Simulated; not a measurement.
## SiO2: the gap under pressure

SiO2, Fddd, a = 4.694 Å, b = 9.397 Å, c = 14.684 Å. This isn't the usual stable structure of the compound. The program: LDA, PAW, 420 eV, Γ-centred 6×6×6 mesh on 12 atoms, Gaussian smearing 0.02 eV; no spin polarisation. Cell and atoms are relaxed at each pressure, and no other structure is tried, so the rows at high pressure may lie past a change of phase. The gap is sought over the whole zone. The pressures are the targets, met within 0.04 GPa.

| P (GPa) | gap y (eV) |
| --- | --- |
| -3.0 | 5.461 |
| 0.0 | 5.599 |
| 3.0 | ? |
| 8.0 | 5.773 |
| 15.0 | 5.771 |
| 30.0 | 5.424 |

Question: Fit y = E0 + αP + βP² to the other rows and predict the missing gap.

Answer: Least squares on the rows shown. y = 5.5838 + 0.032368 P − 0.0012599 P². So α = 32.4 meV/GPa, but the rows at 0 and 3 GPa alone give 33 meV/GPa, so the parabola doesn't give the slope at zero pressure. With a term in P³ added, the coefficient of P becomes 0.03762, 16 % more, which shows how far this figure hangs on the form. At P = 3.0 the fit asked for gives 5.670 eV. The run gave 5.698 eV, so the fit is 0.028 eV too low, 8 % of the span of the series, against an rms of 0.013 eV on the fitted rows. With a term in P³ added, a fit to the same known rows predicts 5.690 eV, so most of the miss is curvature that the known rows already hold.

Semilocal functionals give gaps under the measured ones; changes of the gap mostly carry over better.

Timing: 11 of the runs behind this (inputs of 12 atoms) took 19 s to 2.9 min of wall time each (median 42 s), on 2 threads of Arm Neoverse V2 or virtual AMD Turin (Zen 5). For example: LDA cell relaxation, 42 s. Launch command: `dft run input.yaml --threads 2 --pin off --max-ram 5120MiB --backend cpu --events-out ev --progress --plain --runs-dir out`. The hosts were shared, so the times are rough. The program was a development build.
